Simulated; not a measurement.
# Co (P6_3/mmc): further runs

One crystal, Co, is run at these levels: revPBE, r2SCAN, rPW86-PBE, PBE; tasks: band structure.

All numbers are computed with an electronic-structure code; they aren't measurements. Logs are shortened: lines on timing, memory, paths and dates and some standing lists are left out, and cuts for length are marked.

## Step 1: The structure

The structure is hexagonal, space group P6_3/mmc (No. 194). Conventional cell: a = 2.472 Å, b = 2.472 Å, c = 4.021 Å, α = 90.00°, β = 90.00°, γ = 120.00°. Co (site symmetry -6m2) is surrounded by 12 Co at 2.47 Å.

## Step 2: Band structure, revPBE, collinear spin, ferromagnetic start

input.yaml reads:

```yaml
crystal:
  lattice:
    - [2.4719999032, 0.0, 0.0]
    - [-1.2359999516, 2.1408147143, 0.0]
    - [0.0, 0.0, 4.02114408]
  atoms:
    - { symbol: Co, position: [0.6666666667, 0.3333333333, 0.75], spin: 2.0 }
    - { symbol: Co, position: [0.3333333333, 0.6666666667, 0.25], spin: 2.0 }
hamiltonian:
  xc: revpbe
  pseudopotentials: { kind: paw }
magnetization:
  spin_polarized: true
kpoints:
  mp_grid: { grid: [12, 12, 7] }
  band_path:
    path:
      - [[0.0, 0.0, 0.0], [0.5, 0.0, 0.0], [0.3333333333, 0.3333333333, 0.0], [0.0, 0.0, 0.0], [0.0, 0.0, 0.5], [0.5, 0.0, 0.5], [0.3333333333, 0.3333333333, 0.5], [0.0, 0.0, 0.5]]
      - [[0.5, 0.0, 0.5], [0.5, 0.0, 0.0]]
      - [[0.3333333333, 0.3333333333, 0.0], [0.3333333333, 0.3333333333, 0.5]]
    npoints: 14
scf:
  occupations: { method: fermi_dirac, width: 0.05 }
  n_extra_bands: 6
output:
  forces: true
  stress: true
  eigenvalues: true
  fatbands: false
```

Potentials or basis: built-in PAW.

Run with:

```console
dft run input.yaml --threads 2 --pin off --max-ram 5120MiB --backend cpu --events-out ev --progress --plain --runs-dir out
```

What it wrote:

```text
Warning: RAYON_NUM_THREADS=2 ignored (pool sized by the plan → 2); use --threads N
scf.n_extra_bands = 6 over 17 filled bands (N_el = 34.0): the run solves 23 bands
Engine: dft, aarch64-unknown-linux-gnu
Pseudopotentials: kind: paw
Pseudopotential: Co, paw, valence charge 17, recommended cutoff 420 eV (normal), Co.paw
Functional definition: revPBE
  parameter kappa = 1.245
  parameter beta = 0.06672455060314922
  exchange = pbe_x(kappa = kappa, mu = beta*pi^2/3)
  correlation = pbe_c(beta = beta)
Crystal: 2 atoms, lattice volume = 21.280 Å³
Basis set: ecut = 420 eV, 391 PW (Γ), exchange–correlation on 36×36×54 points (8 copies of the dense FFT grid, shifted against one another)
Bands: 23, of which v1, the nominal top of the filled ones, is band 17 counted from 1 (16 counted from 0)
Symmetry: 24 space group operations
Space group: P63/mmc (ITA 194), of the structure as read, at distance tolerance 2.8e-5 Å
Magnetic group: BNS 194.263 (UNI 1493), of the structure as read, at distance tolerance 2.8e-5 Å
k-points: 76 of 1008
Non-local potential: Co, projectors of the file, l = 0: 3, l = 1: 2, l = 2: 3, l = 3: 1
PAW form: soft (Blöchl's): semilocal exchange-correlation on the pseudo side does not see the compensation charge
PAW frozen core: Co, regenerated for the run's functional, and the local potential with it (the file was generated under x = pbe(κ = 0.804, μ = 0.2195149727645171), c = pbe(β = 0.06672455060314922))
PAW one-centre angular grid: Co, 590 points (default); XC on 64 Gauss nodes
Initial density: superposition of atomic densities (chi_scale 0.1, normalization cell)
Starting moments: Σ|m| = 4 μB on 2 of 2 sites
Initial wavefunctions: pseudopotential atomic-orbital guess
Functional: x = revpbe(κ = 1.245, μ = 0.2195149727645171), c = pbe(β = 0.06672455060314922)
SCF iter   1: F=—  HF=-10258.544714 eV  |F-HF|=—  |Δ(HF+E_count)|=         —  Δρ=8.12e-2 (↑5.69e-2 ↓8.12e-2)  dr2=2.29e0  dr2_m=6.01e-2  M=3.479 μB ∫|m|=3.625 μB  β_m=0.30  ethr=3.10e-3  ⟨swp⟩=5.3  Hψ=13156  notcnv=0
Mixer restart at iter 1: flushing history
preconditioner: auto → none  [metal: Δε(μ)=0.026 eV  Ē_g=9.284 eV  σ=0.050 eV  W_gap=0.13  n_scr=8 (ndim 8)  ℏωp=34.2 eV  f_vac=0.000  D(μ)=1.67/eV (n_scr^D=22)  sad-step TF]
SCF iter   2: F=—  HF=-10257.863388 eV  |F-HF|=—  |Δ(HF+E_count)|=   6.81e-1  Δρ=3.12e-2 (↑1.22e-2 ↓3.12e-2)  dr2=1.64e-1  dr2_m=6.11e-2  M=3.496 μB ∫|m|=3.686 μB  β_m=0.35  ethr=3.10e-3  ⟨swp⟩=2.6  Hψ=6506  notcnv=0  defer=93
SCF iter   3: F=—  HF=-10258.441554 eV  |F-HF|=—  |Δ(HF+E_count)|=   5.78e-1  Δρ=1.72e-2 (↑1.72e-2 ↓7.87e-3)  dr2=1.97e-2  dr2_m=2.04e-2  M=3.430 μB ∫|m|=3.671 μB  β_m=0.53  ethr=4.83e-4  ⟨swp⟩=2.2  Hψ=4892  notcnv=0  defer=93
SCF iter   4: F=—  HF=-10259.006826 eV  |F-HF|=—  |Δ(HF+E_count)|=   5.65e-1  Δρ=1.45e-2 (↑1.45e-2 ↓1.26e-2)  dr2=7.62e-2  dr2_m=3.72e-3  M=3.334 μB ∫|m|=3.624 μB  β_m=0.76  ethr=5.81e-5  ⟨swp⟩=2.6  Hψ=6450  notcnv=0  defer=93
SCF iter   5: F=—  HF=-10259.236276 eV  |F-HF|=—  |Δ(HF+E_count)|=   2.29e-1  Δρ=2.28e-3 (↑2.28e-3 ↓8.89e-4)  dr2=1.03e-3  dr2_m=2.69e-4  M=3.252 μB ∫|m|=3.579 μB  β_m=0.82  ethr=5.81e-5  ⟨swp⟩=2.2  Hψ=6987  notcnv=0  defer=90
SCF iter   6: F=—  HF=-10259.247867 eV  |F-HF|=—  |Δ(HF+E_count)|=   1.16e-2  Δρ=7.18e-4 (↑7.18e-4 ↓3.54e-4)  dr2=1.55e-4  dr2_m=1.15e-5  M=3.236 μB ∫|m|=3.574 μB  β_m=0.91  ethr=3.02e-6  ⟨swp⟩=2.4  Hψ=7096  notcnv=0  defer=57
SCF iter   7: F=—  HF=-10259.248268 eV  |F-HF|=—  |Δ(HF+E_count)|=   4.01e-4  Δρ=6.56e-5 (↑6.56e-5 ↓3.07e-5)  dr2=4.61e-7  dr2_m=1.82e-7  M=3.232 μB ∫|m|=3.573 μB  β_m=0.96  ethr=4.57e-7  ⟨swp⟩=2.3  Hψ=6118  notcnv=0  defer=57
SCF iter   8: F=—  HF=-10259.248268 eV  |F-HF|=—  |Δ(HF+E_count)|=   1.97e-7  Δρ=2.77e-5 (↑2.06e-5 ↓2.77e-5)  dr2=3.04e-7  dr2_m=3.08e-9  M=3.232 μB ∫|m|=3.573 μB  β_m=0.93  ethr=1.36e-9  ⟨swp⟩=2.0  Hψ=4462  notcnv=0  defer=57
SCF iter   9: F=—  HF=-10259.248268 eV  |F-HF|=—  |Δ(HF+E_count)|=   8.05e-9  Δρ=9.42e-6 (↑4.84e-6 ↓9.42e-6)  dr2=2.58e-8  dr2_m=1.08e-9  M=3.232 μB ∫|m|=3.573 μB  β_m=0.96  ethr=8.95e-10  ⟨swp⟩=2.2  Hψ=4466  notcnv=0  defer=57
SCF iter  10: F=-10259.248268 eV  HF=-10259.248268 eV  |F-HF|=2.95e-9  |Δ(HF+E_count)|=   6.62e-9  Δρ=3.67e-6 (↑1.66e-6 ↓3.67e-6)  dr2=3.76e-9  dr2_m=2.16e-10  M=3.232 μB ∫|m|=3.573 μB  ethr=7.58e-11  ⟨swp⟩=3.3  Hψ=11315  notcnv=0
SCF 1 converged in 10 iterations: F = -10259.248268 eV  dr2 = 3.76e-9
NSCF: frozen V_eff on 129 k-points
SCF converged after 10 iterations
Magnetization: 3.2324 μB (18.6162 up, 15.3838 down)
Absolute magnetization: 3.5744 μB (∫|ρ↑−ρ↓|, with the PAW one-centre terms)
Spin contamination: 0.0583 ħ² per cell (⟨S²⟩ above its minimum at these occupations)
Per-site moments (μB) at R_I (Å): [(1.6943641592421248, 1.017072079847606), (1.694364159242125, 1.017072079847606)]
Free energy (F): -10259.248268 eV
Harris-Foulkes:  -10259.248268 eV  (|F-HF|=2.95e-9)
Internal energy: -10259.232768 eV  (E = F + TS)
E sigma→0 (E₀):  -10259.240518 eV
Entropy (-TS):   -0.015500 eV (-7.750 meV/atom)
Fermi energy:    19.240469 eV
--- Per-component energies (eV) ---
  E_band       = -471.651558
  E_kinetic    = 908.339926
  E_local      = -5608.388095  (includes V_loc(G=0)·N_el)
  E_nonlocal   = 907.146273
  E_hartree    = 2354.451110
  E_xc         = -318.758779
  E_vxc        = -410.933278  (∫ρ·V_xc dr)
  E_paw        = -3037.404427  (= ΣΔE_a)
  E_vpaw       = -976.724784  (= ΣTr[D̂ρ^β])
  E_aug_tail   = 0.000178  (compensation charges beyond the density's cutoff)
  E_ewald      = -5464.553046
  E_core_change = -0.065908  (= ΣΔE_core)
  E_smearing   = -0.015500  (= −TS)
  E_closure    = 0.000000  (closes the sum)
  Σ components = -10259.248268   (vs F -10259.248268, Δ=0.00e0)
--- Forces (eV/Å), atoms counted from 1 ---
  atom   1  Co     0.00000000    -0.00000000     0.00000000
  atom   2  Co     0.00000000     0.00000000     0.00000000
  max |Σ_I F_I| component: 1.39e-17 eV/Å
--- Stress (GPa, compression-positive) ---
       10.091977      -0.000000       0.000000
        0.000000      10.091977       0.000000
        0.000000       0.000000       7.320990
  P = ⅓ Tr σ = 9.1683 GPa (91.683 kbar)
--- Band table (eV; the first three rows and the last of 152) ---
  k-point 0 ↑: bands = ["-76.9691", "-76.9087", "-40.3253", "-40.0209", "-40.0209", "-39.9784", "-39.9716", "-39.9716", "10.1091", "13.9429", "16.5286", "16.5845", "16.5845", "16.9025", "16.9025", "17.2848", "17.2848", "18.4037", "18.4037", "18.9868", "25.6222", "41.2259", "43.9238"]
  k-point 1 ↑: bands = ["-76.9661", "-76.9117", "-40.3084", "-40.0185", "-40.0185", "-39.9959", "-39.9740", "-39.9740", "10.3163", "13.8957", "16.4752", "16.5346", "16.5346", "16.8473", "16.8473", "17.4085", "17.4085", "18.2357", "18.3912", "18.3912", "26.7819", "41.1207", "42.8843"]
  k-point 2 ↑: bands = ["-76.9577", "-76.9201", "-40.2608", "-40.0446", "-40.0116", "-40.0116", "-39.9809", "-39.9809", "10.9182", "13.6268", "16.3415", "16.4741", "16.4741", "16.7154", "16.7154", "16.9956", "17.6745", "17.6745", "18.3312", "18.3312", "29.3572", "39.3129", "41.5412"]
  k-point 75 ↓: bands = ["-74.8123", "-74.8123", "-38.2197", "-38.2197", "-38.1577", "-38.1328", "-37.9965", "-37.9965", "16.4945", "16.5673", "16.6090", "16.6090", "17.4487", "17.4487", "18.9497", "19.2189", "20.3726", "20.3726", "25.6399", "25.6399", "26.7469", "27.9967", "29.7320"]
```

Wall time 7.8 s (2 threads of Arm Neoverse N1, shared host); peak memory 0.34 GiB.

Results:

| Item | Value |
| --- | --- |
| Free energy | -10259.2483 eV |
| Pressure | 9.2 GPa |
| Band gap on the k mesh | none (metal or under the smearing width) |
| Net moment | 3.23 μB per cell |
| Absolute moment | 3.57 μB per cell |
| Site moments | Co +1.69 μB |

Levels at the corners of the path, in eV from the Fermi level:
Spin up:
| point | band 15 | band 16 | band 17 | band 18 | band 19 | band 20 | band 21 | band 22 |
| --- | --- | --- | --- | --- | --- | --- | --- | --- |
| Γ | -2.34 | -1.96 | -1.96 | -0.84 | -0.84 | -0.25 | 6.38 | 21.99 |
| M | -2.26 | -0.68 | -0.61 | -0.53 | 1.31 | 3.38 | 9.70 | 10.38 |
| K | -1.98 | -0.95 | -0.95 | -0.85 | 4.54 | 5.40 | 5.40 | 12.40 |
| Γ | -2.34 | -1.96 | -1.96 | -0.84 | -0.84 | -0.25 | 6.38 | 21.99 |
| A | -2.72 | -2.72 | -1.16 | -1.16 | -1.16 | -1.16 | 14.95 | 14.95 |
| L | -1.09 | -1.09 | -0.59 | -0.59 | 1.55 | 1.55 | 7.38 | 7.38 |
| H | -1.94 | -1.94 | -0.78 | -0.78 | 5.77 | 5.77 | 7.38 | 7.38 |
| A | -2.72 | -2.72 | -1.16 | -1.16 | -1.16 | -1.16 | 14.95 | 14.95 |
| L | -1.09 | -1.09 | -0.59 | -0.59 | 1.55 | 1.55 | 7.38 | 7.38 |
| M | -2.26 | -0.68 | -0.61 | -0.53 | 1.31 | 3.38 | 9.70 | 10.38 |
| K | -1.98 | -0.95 | -0.95 | -0.85 | 4.54 | 5.40 | 5.40 | 12.40 |
| H | -1.94 | -1.94 | -0.78 | -0.78 | 5.77 | 5.77 | 7.38 | 7.38 |
Spin down:
| point | band 13 | band 14 | band 15 | band 16 | band 17 | band 18 |
| --- | --- | --- | --- | --- | --- | --- |
| Γ | -0.98 | -0.60 | -0.60 | -0.36 | -0.13 | -0.13 |
| M | -1.12 | -1.09 | -0.66 | 1.27 | 1.37 | 1.44 |
| K | -1.42 | -1.42 | -0.34 | 0.95 | 0.95 | 1.10 |
| Γ | -0.98 | -0.60 | -0.60 | -0.36 | -0.13 | -0.13 |
| A | -1.04 | -1.04 | -1.04 | -1.04 | 0.76 | 0.76 |
| L | -0.04 | -0.04 | 0.21 | 0.21 | 1.37 | 1.37 |
| H | -1.82 | -1.82 | -0.18 | -0.18 | 1.14 | 1.14 |
| A | -1.04 | -1.04 | -1.04 | -1.04 | 0.76 | 0.76 |
| L | -0.04 | -0.04 | 0.21 | 0.21 | 1.37 | 1.37 |
| M | -1.12 | -1.09 | -0.66 | 1.27 | 1.37 | 1.44 |
| K | -1.42 | -1.42 | -0.34 | 0.95 | 0.95 | 1.10 |
| H | -1.82 | -1.82 | -0.18 | -0.18 | 1.14 | 1.14 |

Caveat: the PAW data sets come from PBE, with cores solved anew for the run's functional, which leaves a small shift of forces and pressure.

## Step 3: Band structure, r2SCAN, collinear spin, ferromagnetic start

Edit input.yaml of step 2 so:

```diff
@@ -9,3 +9,3 @@
 hamiltonian:
-  xc: revpbe
+  xc: r2scan
   pseudopotentials: { kind: paw }
@@ -29 +29,5 @@
   fatbands: false
+  write_density: true
+  write_potential: true
+  elf: true
+  volumetric_format: npy
```

Potentials or basis: built-in PAW.

Run with:

```console
dft run input.yaml --threads 2 --pin off --max-ram 5120MiB --backend cpu --events-out ev --progress --plain --runs-dir out
```

What it wrote:

```text
Warning: RAYON_NUM_THREADS=2 ignored (pool sized by the plan → 2); use --threads N
scf.n_extra_bands = 6 over 17 filled bands (N_el = 34.0): the run solves 23 bands
[... 2 set-up lines as earlier in the session ...]
Pseudopotential: Co, paw, valence charge 17, recommended cutoff 500 eV (meta_gga), Co.paw
Functional definition: r2SCAN
  parameter k0 = 0.174
  parameter k1 = 0.065
  parameter a1 = 4.9479
  exchange = r2scan_x(k0 = k0, k1 = k1, a1 = a1)
  correlation = r2scan_c
Crystal: 2 atoms, lattice volume = 21.280 Å³
Basis set: ecut = 500 eV, 549 PW (Γ), exchange–correlation on 80×80×120 points (64 copies of the dense FFT grid, shifted against one another)
Bands: 23, of which v1, the nominal top of the filled ones, is band 17 counted from 1 (16 counted from 0)
[... 2 set-up lines as earlier in the session ...]
Magnetic group: BNS 194.263 (UNI 1493), of the structure as read, at distance tolerance 2.8e-5 Å
k-points: 76 of 1008
[... 2 set-up lines as earlier in the session ...]
PAW frozen core: Co, regenerated for the run's functional (the file was generated under x = pbe(κ = 0.804, μ = 0.2195149727645171), c = pbe(β = 0.06672455060314922))
PAW one-centre angular grid: Co, 590 points (default); XC on 160 Gauss nodes
[... 1 set-up line as earlier in the session ...]
Starting moments: Σ|m| = 4 μB on 2 of 2 sites
[... 36 lines left out ...]
Fermi energy:    19.178836 eV
--- Per-component energies (eV) ---
  E_band       = -524.896553
  E_kinetic    = 908.994814
  E_local      = -5610.882340  (includes V_loc(G=0)·N_el)
  E_nonlocal   = 911.691684
  E_hartree    = 2355.252450
  E_xc         = -315.725898
  E_vxc        = -460.560389  (∫ρ·V_xc dr)
  E_paw        = -3047.242406  (= ΣΔE_a)
  E_vpaw       = -1014.133844  (= ΣTr[D̂ρ^β])
  E_aug_tail   = 0.000074  (compensation charges beyond the density's cutoff)
  E_vtau       = 29.483326  (kinetic-family band-sum trace: ∫τ·v_τ [+ j·A + Jᵃ·Aᵃ] dr)
  E_ewald      = -5464.553046
  E_core_change = -0.590412  (= ΣΔE_core)
  E_smearing   = -0.011695  (= −TS)
  E_closure    = -0.000000  (closes the sum)
  Σ components = -10263.066777   (vs F -10263.066777, Δ=0.00e0)
--- Forces (eV/Å), atoms counted from 1 ---
  atom   1  Co    -0.00000000    -0.00000000     0.00000000
  atom   2  Co     0.00000000     0.00000000     0.00000000
  max |Σ_I F_I| component: 4.63e-18 eV/Å
--- Stress (GPa, compression-positive) ---
       -0.081670       0.000000       0.000000
       -0.000000      -0.081670       0.000000
        0.000000       0.000000       0.966032
  P = ⅓ Tr σ = 0.2676 GPa (2.676 kbar)
--- Band table (eV; the first three rows and the last of 152) ---
  k-point 0 ↑: bands = ["-81.2289", "-81.1713", "-43.1843", "-42.8746", "-42.8746", "-42.8408", "-42.8256", "-42.8256", "9.5975", "13.2615", "15.7223", "15.7639", "15.7639", "16.0739", "16.0739", "16.4159", "16.4159", "17.5287", "17.5287", "18.7791", "25.3840", "41.8469", "44.5213"]
  k-point 1 ↑: bands = ["-81.2260", "-81.1741", "-43.1675", "-42.8722", "-42.8722", "-42.8580", "-42.8280", "-42.8280", "9.8118", "13.2363", "15.6714", "15.7108", "15.7108", "16.0188", "16.0188", "16.5419", "16.5419", "17.5166", "17.5166", "17.9304", "26.6316", "41.7479", "43.5022"]
  k-point 2 ↑: bands = ["-81.2181", "-81.1821", "-43.1204", "-42.9063", "-42.8654", "-42.8654", "-42.8348", "-42.8348", "10.4331", "13.0480", "15.5471", "15.6475", "15.6475", "15.8870", "15.8870", "16.4999", "16.8082", "16.8082", "17.4577", "17.4577", "29.3540", "39.7866", "42.1535"]
  k-point 75 ↓: bands = ["-78.0878", "-78.0878", "-40.0901", "-40.0901", "-40.0244", "-39.9978", "-39.8491", "-39.8491", "16.2500", "16.2659", "16.4214", "16.4214", "17.1898", "17.1898", "19.0047", "19.3169", "20.4963", "20.4963", "25.6263", "25.6263", "26.8010", "28.0820", "30.1048"]
```

bands.tsv:

```text
[... 151 lines left out ...]
```

Run time: 22 s. Hardware: 2 threads of Arm Neoverse N1, shared host; peak memory 0.4 GiB.

Results:

- Free energy: -10263.0668 eV
- Pressure: 0.3 GPa
- Band gap on the k mesh: none (metal or under the smearing width)
- Net moment: 3.56 μB per cell
- Absolute moment: 4.17 μB per cell
- Site moments: Co +1.91 μB

Stress tensor (GPa, compression positive):
```
-0.08  0.00  0.00
 0.00 -0.08  0.00
 0.00  0.00  0.97
```

Levels at the corners of the path, in eV from the Fermi level:
Spin up:
| point | band 14 | band 15 | band 16 | band 17 | band 18 | band 19 | band 20 | band 21 | band 22 | band 23 |
| --- | --- | --- | --- | --- | --- | --- | --- | --- | --- | --- |
| Γ | -3.10 | -3.10 | -2.76 | -2.76 | -1.65 | -1.65 | -0.40 | 6.21 | 22.67 | 25.34 |
| M | -3.12 | -2.98 | -1.46 | -1.43 | -1.31 | 0.90 | 3.10 | 9.80 | 10.56 | 12.83 |
| K | -3.70 | -2.72 | -1.71 | -1.71 | -1.66 | 4.31 | 5.27 | 5.27 | 12.64 | 13.34 |
| Γ | -3.10 | -3.10 | -2.76 | -2.76 | -1.65 | -1.65 | -0.40 | 6.21 | 22.67 | 25.34 |
| A | -3.49 | -3.49 | -3.49 | -1.97 | -1.97 | -1.97 | -1.97 | 15.24 | 15.24 | 23.42 |
| L | -2.63 | -1.79 | -1.79 | -1.37 | -1.37 | 1.38 | 1.38 | 7.25 | 7.25 | 18.93 |
| H | -3.70 | -2.72 | -2.72 | -1.55 | -1.55 | 5.69 | 5.69 | 7.27 | 7.27 | 9.76 |
| A | -3.49 | -3.49 | -3.49 | -1.97 | -1.97 | -1.97 | -1.97 | 15.24 | 15.24 | 23.42 |
| L | -2.63 | -1.79 | -1.79 | -1.37 | -1.37 | 1.38 | 1.38 | 7.25 | 7.25 | 18.93 |
| M | -3.12 | -2.98 | -1.46 | -1.43 | -1.31 | 0.90 | 3.10 | 9.80 | 10.56 | 12.83 |
| K | -3.70 | -2.72 | -1.71 | -1.71 | -1.66 | 4.31 | 5.27 | 5.27 | 12.64 | 13.34 |
| H | -3.70 | -2.72 | -2.72 | -1.55 | -1.55 | 5.69 | 5.69 | 7.27 | 7.27 | 9.76 |
Spin down:
| point | band 12 | band 13 | band 14 | band 15 | band 16 | band 17 | band 18 | band 19 |
| --- | --- | --- | --- | --- | --- | --- | --- | --- |
| Γ | -0.95 | -0.89 | -0.89 | -0.49 | -0.49 | 0.05 | 0.05 | 1.37 |
| M | -2.42 | -1.09 | -1.00 | -0.64 | 1.48 | 1.64 | 1.65 | 2.69 |
| K | -3.08 | -1.41 | -1.41 | -0.27 | 1.12 | 1.12 | 1.36 | 5.38 |
| Γ | -0.95 | -0.89 | -0.89 | -0.49 | -0.49 | 0.05 | 0.05 | 1.37 |
| A | -1.71 | -0.95 | -0.95 | -0.95 | -0.95 | 0.99 | 0.99 | 0.99 |
| L | -2.60 | -0.03 | -0.03 | 0.14 | 0.14 | 1.59 | 1.59 | 2.21 |
| H | -2.71 | -2.04 | -2.04 | -0.05 | -0.05 | 1.33 | 1.33 | 6.46 |
| A | -1.71 | -0.95 | -0.95 | -0.95 | -0.95 | 0.99 | 0.99 | 0.99 |
| L | -2.60 | -0.03 | -0.03 | 0.14 | 0.14 | 1.59 | 1.59 | 2.21 |
| M | -2.42 | -1.09 | -1.00 | -0.64 | 1.48 | 1.64 | 1.65 | 2.69 |
| K | -3.08 | -1.41 | -1.41 | -0.27 | 1.12 | 1.12 | 1.36 | 5.38 |
| H | -2.71 | -2.04 | -2.04 | -0.05 | -0.05 | 1.33 | 1.33 | 6.46 |

Caveat: the magnetic or orbital state may not be the lowest; the PAW data sets come from PBE, with cores solved anew for the run's functional, which leaves a small shift of forces and pressure.

(Continued in part 2 of 2.)
